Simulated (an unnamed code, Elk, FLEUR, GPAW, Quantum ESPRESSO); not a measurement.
# Fitting the PBEsol energy curve of SrO

Symmetry: Fm-3m, No. 225, cubic system. Conventional cell: a = 5.133 Å, b = 5.133 Å, c = 5.133 Å, α = 90.00°, β = 90.00°, γ = 90.00°. Sr (site symmetry m-3m) has 6 O at 2.57 Å as nearest neighbours. O (site symmetry m-3m) has 6 Sr at 2.57 Å as nearest neighbours.

The cell was scaled at fixed shape and fractions and run with FLEUR, all-electron, FLAPW; PBEsol, k mesh 9 × 9 × 9 on the cell of 2 atoms, fermi-dirac occupations of 0.05 eV, no spin polarisation, no spin-orbit coupling. Energies are those that the program minimises, any entropy of the smearing included.

```tsv
V (Å³/atom)	energy over the lowest row (meV/atom)
15.8873	15.967
16.2253	5.992
16.5634	?
16.9014	0.000
17.2394	3.035
17.5774	9.529
17.9155	19.057
```

Q: Fit the third-order Birch-Murnaghan form, give V0, B0 and B′, and predict the energy left open.

A: With y = (V0/V)^(2/3), E = E0 + (9 V0 B0/16) [(y - 1)³ B′ + (y - 1)² (6 - 4y)]. Least squares through the rows shown give V0 = 16.8000 Å³/atom, E0 = -0.168 meV, B0 = 93.89 GPa (1 eV/Å³ = 160.218 GPa) and B′ = 4.64, with a largest miss of 0.016 meV. At V = 16.5634 the form with these constants gives 0.835 meV; the run gave 0.858 meV an atom. Other set-ups at this level, from all their volumes (Å³/atom, GPa): Elk, all-electron APW+lo, large basis: V0 16.795, B0 93.65; GPAW, PAW data sets generated for this functional: V0 16.920, B0 93.42; the unnamed code, all-electron LAPW, scalar-relativistic: V0 16.801, B0 93.88; Quantum ESPRESSO, PseudoDojo 0.4.1 SR PBEsol standard: V0 16.769, B0 94.06. Measured volume: 17.18 Å³/atom at 298.15 K (a printed reference work), so the fit lies -2.2 % from it. The runs are for a static lattice.

Wall time with 2 atoms in the input: PBEsol equation of state in the unnamed code, 49 s on one thread. The hosts were shared, and the unnamed code was a development build. Quantum ESPRESSO was version 7.5.
